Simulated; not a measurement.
# Ge: what the smearing changes

An exercise on one series of results from a longer session: the logs are not shown, and one member is left open.

Method: DFT, r2SCAN, all-electron LAPW, scalar-relativistic.

2 further runs of the same task are left out: 2 that didn't finish.

### The starting structure

The structure is tetragonal, space group I4_1/amd (No. 141). The conventional cell has a = 5.149 Å, b = 5.149 Å, c = 2.795 Å, α = 90.00°, β = 90.00°, γ = 90.00°. Around Ge (site symmetry -4m2) lie 6 Ge at 2.67 to 2.79 Å.

Coordinates:

```
CELL_PARAMETERS angstrom
-2.57449 2.57449 1.39741
2.57449 -2.57449 1.39741
2.57449 2.57449 -1.39741
ATOMIC_POSITIONS crystal
Ge 0.25000 0.75000 0.50000
Ge 0.50000 0.50000 0.00000
```

Structure from a Materials Project entry, not relaxed further.

Atoms are numbered in the order of the input: Ge1, Ge2.

The first run:

File input.yaml:

```yaml
crystal:
  lattice:
    - [-2.574489719, 2.574489719, 1.3974126432]
    - [2.574489719, -2.574489719, 1.3974126432]
    - [2.574489719, 2.574489719, -1.3974126432]
  atoms:
    - { symbol: Ge, position: [0.25, 0.75, 0.5] }
    - { symbol: Ge, position: [0.5, 0.5, 0.0] }
kpoints:
  mp_grid: { grid: [16, 16, 16] }
scf:
  occupations: { method: cold, width: 0.15 }
hamiltonian:
  xc: r2scan
  pseudopotentials: { kind: all_electron, lapw: { basis_error: 0.0005 } }
output:
  forces: true
  stress: true
  eigenvalues: true
```

Command:

```sh
dft run input.yaml --threads 1 --pin off --max-ram 2048MiB --backend cpu --events-out ev --progress --plain --runs-dir out
```

Steps of the session up to this table: With cold smearing of 0.15 eV; With Gaussian smearing of 0.2 eV; With Gaussian smearing of 0.05 eV; With Fermi–Dirac smearing of 0.28 eV; With tetrahedron filling.

One table of the session follows, with a row left open; its other results are not shown here.

It belongs to the step «The sweep in one table». 

```
                       smearing  energy from the first row (meV/atom)
       cold smearing of 0.15 eV                                  0.00
    Gaussian smearing of 0.2 eV                                  0.03
   Gaussian smearing of 0.05 eV                                     ?
Fermi–Dirac smearing of 0.28 eV                                  1.75
            tetrahedron filling                                  1.05
```

**Question.** Estimate the row for Gaussian smearing of 0.05 eV.

**Answer.** energy from the first row (meV/atom): 0.11. In the column «energy from the first row (meV/atom)» it lies between Gaussian smearing of 0.2 eV (0.03) and tetrahedron filling (1.05).

Energies are those extrapolated to zero smearing.

To keep in mind: Warnings in the runs' records: band table not solved further, tetrahedron derivatives may miss energy slope.

Run times: 5 timed runs behind this (inputs of 2 atoms) took 1.7 to 1.9 min of wall time each (median 1.8 min), on one thread (processor not recorded). The program was a development build.
